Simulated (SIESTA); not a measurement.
# BaF2 (P6_3/mmc) in SIESTA: reference runs, part 2 of 2

SIESTA 5.4.2. The steps go on from the part before.

**3. Single point, PBE (atoms moved at random, drawn with an rms of 0.05 Å)**

BaF2.fdf

```
SystemName                      BaF2
SystemLabel                     BaF2
NumberOfSpecies                 2
NumberOfAtoms                   6
%block ChemicalSpeciesLabel
  1  56 Ba
  2   9 F
%endblock ChemicalSpeciesLabel

LatticeConstant                 1.0 Ang
%block LatticeVectors
     4.4553904660     0.0000000000     0.0000000000
    -2.2276952330     3.8584813274     0.0000000000
     0.0000000000     0.0000000000     6.2166700000
%endblock LatticeVectors
AtomicCoordinatesFormat         Fractional
%block AtomicCoordinatesAndAtomicSpecies
     0.6627300000     0.3428120000     0.7432060000  1  Ba
     0.3351870000     0.6740280000     0.2576380000  1  Ba
     0.3337620000     0.6693740000     0.7454300000  2  F
     0.6603930000     0.3340920000     0.2511540000  2  F
    -0.0038720000     0.0019950000    -0.0024510000  2  F
     0.0062320000    -0.0001150000     0.4996880000  2  F
%endblock AtomicCoordinatesAndAtomicSpecies

%block kgrid.MonkhorstPack
    7   0   0  0.0
    0   7   0  0.0
    0   0   5  0.0
%endblock kgrid.MonkhorstPack
XC.Functional                   GGA
XC.Authors                      PBE
PAO.BasisSize                   DZP
PAO.EnergyShift                 0.003 Ry
Mesh.Cutoff                     800 Ry
OccupationFunction              FD
ElectronicTemperature           0.05 eV
MaxSCFIterations                120
SCF.MustConverge                false
SCF.Mixer.Method                Pulay
SCF.Mixer.Weight                0.25
SCF.Mixer.History               8
SCF.DM.Tolerance                5.0e-05
SCF.H.Tolerance                 1.0e-03 eV
WriteForces                     true
Charge.Mulliken                 end
%block PAO.Basis
  Ba 5
  n=5 0 2
    4.395 0.000
  n=6 0 2
    9.500 0.000
  n=5 1 2
    5.243 0.000
  n=6 1 1
    9.500
  n=5 2 1
    7.000
%endblock PAO.Basis
```

Potentials or basis: PseudoDojo 0.4 standard (PBE files), DZP (energy shift 0.003 Ry; two zetas on semicore shells; d shell added on Ba).

The run is started by

```
$ siesta < BaF2.fdf > BaF2.out 2>&1
```

BaF2.out:

```text
Version         : 5.4.2

[... 6 lines left out ...]
 NOTE: Please see the manual for full details and compatibility measures.

reinit: Reading from standard input
reinit: Dumping input in INPUT_TMP.42835
************************** Dump of input data file ****************************
SystemName                      BaF2
SystemLabel                     BaF2
NumberOfSpecies                 2
NumberOfAtoms                   6
%block ChemicalSpeciesLabel
  1  56 Ba
  2   9 F
%endblock ChemicalSpeciesLabel
LatticeConstant                 1.0 Ang
%block LatticeVectors
     4.4553904660     0.0000000000     0.0000000000
    -2.2276952330     3.8584813274     0.0000000000
     0.0000000000     0.0000000000     6.2166700000
%endblock LatticeVectors
AtomicCoordinatesFormat         Fractional
%block AtomicCoordinatesAndAtomicSpecies
     0.6627300000     0.3428120000     0.7432060000  1  Ba
     0.3351870000     0.6740280000     0.2576380000  1  Ba
     0.3337620000     0.6693740000     0.7454300000  2  F
     0.6603930000     0.3340920000     0.2511540000  2  F
    -0.0038720000     0.0019950000    -0.0024510000  2  F
     0.0062320000    -0.0001150000     0.4996880000  2  F
[... 725 lines left out ...]
    Orbital volume contribution        =           5.096737 eV
    (Free)E + p_basis*V_orbitals       =       -4219.330914 eV
    (Free)Eharris+ p_basis*V_orbitals  =       -4219.330914 eV

mulliken: Atomic and Orbital Populations:

Species: Ba
Atom  Qatom  Qorb
               5s      5s      6s      6s      5py     5pz     5px     5py
               5pz     5px     6py     6pz     6px     5dxy    5dyz    5dz2
               5dxz    5dx2-y2
   1  8.840   1.912   0.033   0.111   0.063   1.916   1.928   1.916   0.078
              0.051   0.077   0.088   0.074   0.087   0.119   0.088   0.096

              0.086   0.119
   2  8.840   1.912   0.033   0.112   0.062   1.915   1.927   1.915   0.078
              0.052   0.078   0.087   0.074   0.088   0.119   0.086   0.096

              0.088   0.119

Species: F
Atom  Qatom  Qorb
               2s      2s      2py     2pz     2px     2py     2pz     2px
               3Pdxy   3Pdyz   3Pdz2   3Pdxz   3Pdx2-y2
   3  7.589   1.994  -0.063   2.145   2.155   2.144  -0.258  -0.278  -0.258
              0.002   0.001   0.002   0.001   0.002
   4  7.589   1.994  -0.063   2.143   2.156   2.145  -0.258  -0.278  -0.258
              0.002   0.001   0.002   0.001   0.002
   5  7.568   1.966  -0.038   2.119   2.134   2.119  -0.249  -0.239  -0.249
              0.001   0.001   0.001   0.001   0.001
   6  7.574   1.970  -0.041   2.123   2.143   2.124  -0.253  -0.245  -0.253
              0.001   0.001   0.001   0.001   0.001

mulliken: Qtot =       48.000

Mulliken Atomic Populations:
Atom #   charge [q] valence [e]  Species
     1     1.159533    8.840467  Ba
     2     1.160064    8.839936  Ba
     3    -0.588846    7.588846  F
     4    -0.588794    7.588794  F
     5    -0.568110    7.568110  F
     6    -0.573847    7.573847  F
 Total    -0.000000

Job completed
```

Wall time 90 s (1 thread of Arm Neoverse V1, shared host); peak memory 0.48 GiB.

Results:

- Free energy: -4224.4277 eV
- Pressure: -0.7 GPa
- Largest force: 0.354 eV/Å
- Band gap on the k mesh: 5.79 eV, direct

Forces on the atoms (eV/Å):
```
Ba   0.177 -0.121  0.282
Ba  -0.114 -0.104 -0.269
F   -0.151  0.112 -0.081
F    0.146  0.128  0.065
F    0.000 -0.014  0.031
F   -0.056 -0.002 -0.029
```

Stress tensor (GPa, compression positive):
```
-0.42 -0.56  0.00
-0.56 -0.60 -0.02
 0.00 -0.02 -0.94
```

Caveat: this set's barium file shifts pressures by up to 1 GPa against other sets; spin-orbit coupling is left out, which moves the levels of the heavy elements; an odd mesh through Γ misses points on the zone boundary, where band edges often lie; the basis of atomic orbitals isn't converged, which shifts pressures, moduli and gaps.
